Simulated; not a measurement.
Runs of the program on SiO2. It takes space group R32 (No. 155, trigonal). Conventional cell: a = 7.951 Å, b = 7.951 Å, c = 7.850 Å, α = 90.00°, β = 90.00°, γ = 120.00°. Si (site symmetry 2) is surrounded by 4 O at 1.61 to 1.62 Å. O (site symmetry 2) has 2 Si at 1.61 Å as nearest neighbours. Around O (site symmetry 2) lie 2 Si at 1.62 Å. The cell comes from a database or a generator and needn't be the stable form of this composition.

```tsv
task	level	cell	k mesh	cutoff (eV)	points for each segment of the path	gap on the mesh (eV)	pressure (GPa)	largest force (eV/Å)
band structure	LDA	as given	5 × 5 × 5	420	10	5.54	-1.5	0.14
relaxation of cell and atoms	PBEsol+D3(BJ)	relaxed	5 × 5 × 5	420	-	5.65	0.0	-
band structure	r2SCAN	as given	5 × 5 × 5	500	10	(c)	0.0	0.10
single point	PBE	as given	5 × 5 × 5	250	-	(d)	6.3	0.77
single point	PBE	as given	3 × 3 × 3	420	-	5.73	(b)	(a)
```

Alike in all rows: potentials or basis built-in PAW; no spin polarisation; smearing fermi-dirac 0.05 eV.

Estimate the missing entries.

(a) 0.42; (b) 4.1; (c) 6.36; (d) 5.59.

Caveats: the PAW data sets come from PBE, with cores solved anew for the run's functional, which leaves a small shift of forces and pressure (some runs); odd divisions of the mesh miss points on the zone boundary, where band edges often lie, so the gap on the mesh can be too wide (some runs); the plane-wave basis is chosen anew once the cell has moved, so the energies of steps on either side of that aren't comparable (some runs); the pressure holds a Pulay correction of +57.9 GPa for the finite cutoff (some runs); the cutoff lies under the one recommended for these potentials (some runs).

A k mesh can miss the band edges.

Wall time of the runs with 9 atoms in the input: PBE single point (2 runs), 0.62 to 0.86 s each; LDA band structure, 11 s; r2SCAN band structure, 13 s; PBEsol+D3(BJ) cell relaxation, 15 s. They ran on 4 threads of Intel Xeon Platinum 8375C (Ice Lake). Launch command: `dft run input.yaml --threads 4 --pin off --max-ram 11264MiB --backend cpu --events-out ev --progress --plain --runs-dir out`. The times give a sense of scale, and aren't a controlled comparison. The hosts were shared with other jobs. The program was a development build.
